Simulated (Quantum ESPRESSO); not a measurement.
# InTe: band structure with PBEsol

The system is InTe.

```
CELL_PARAMETERS angstrom
0.00000 3.08000 3.08000
3.08000 0.00000 3.08000
3.08000 3.08000 0.00000
ATOMIC_POSITIONS crystal
Te 0.50000 0.50000 0.50000
In 0.00000 0.00000 0.00000
```

```json
{
 "Program": "Quantum ESPRESSO 7.5",
 "Task": "band structure",
 "Functional": "PBEsol",
 "Potentials or basis": "PseudoDojo 0.4.1 SR PBEsol standard",
 "Cutoff": "1088 eV",
 "Density cutoff": "4354 eV",
 "k mesh": "8 × 8 × 8",
 "Occupations": "fermi-dirac, width 0.05 eV",
 "Spin": "no spin polarisation",
 "Mixing beta": "0.5",
 "Most SCF iterations": "120",
 "SCF threshold": "4e-10 Ry"
}
```

* Pressure: 0.2 GPa
* Band gap on the k mesh: none (metal or under the smearing width)

Levels at the corners of the path, in eV from the Fermi level:
```tsv
point	band 11	band 12	band 13	band 14	band 15	band 16	band 17	band 18	band 19	band 20
Γ	-12.74	-2.37	-1.70	-1.70	-1.70	5.25	5.25	5.25	5.45	5.45
X	-10.94	-5.37	-4.13	-3.37	-3.37	2.61	6.82	6.82	7.94	10.55
W	-10.95	-5.61	-4.55	-4.55	0.24	2.47	5.19	5.19	8.06	8.06
K	-11.01	-5.85	-4.93	-2.83	-1.54	3.90	4.67	5.71	6.66	9.20
Γ	-12.74	-2.37	-1.70	-1.70	-1.70	5.25	5.25	5.25	5.45	5.45
L	-11.56	-7.11	-1.46	-1.46	0.97	1.85	1.85	2.02	8.56	9.76
U	-11.01	-5.85	-4.93	-2.83	-1.54	3.90	4.67	5.71	6.66	9.20
W	-10.95	-5.61	-4.55	-4.55	0.24	2.47	5.19	5.19	8.06	8.06
L	-11.56	-7.11	-1.46	-1.46	0.97	1.85	1.85	2.02	8.56	9.76
K	-11.01	-5.85	-4.93	-2.83	-1.54	3.90	4.67	5.71	6.66	9.20
U	-11.01	-5.85	-4.93	-2.83	-1.54	3.90	4.67	5.71	6.66	9.20
X	-10.94	-5.37	-4.13	-3.37	-3.37	2.61	6.82	6.82	7.94	10.55
```

It took 110 s on 1 thread of Arm Neoverse V1 (shared host), peak memory 0.14 GiB.

Caveat: spin-orbit coupling is left out, which moves the levels of the heavy elements.
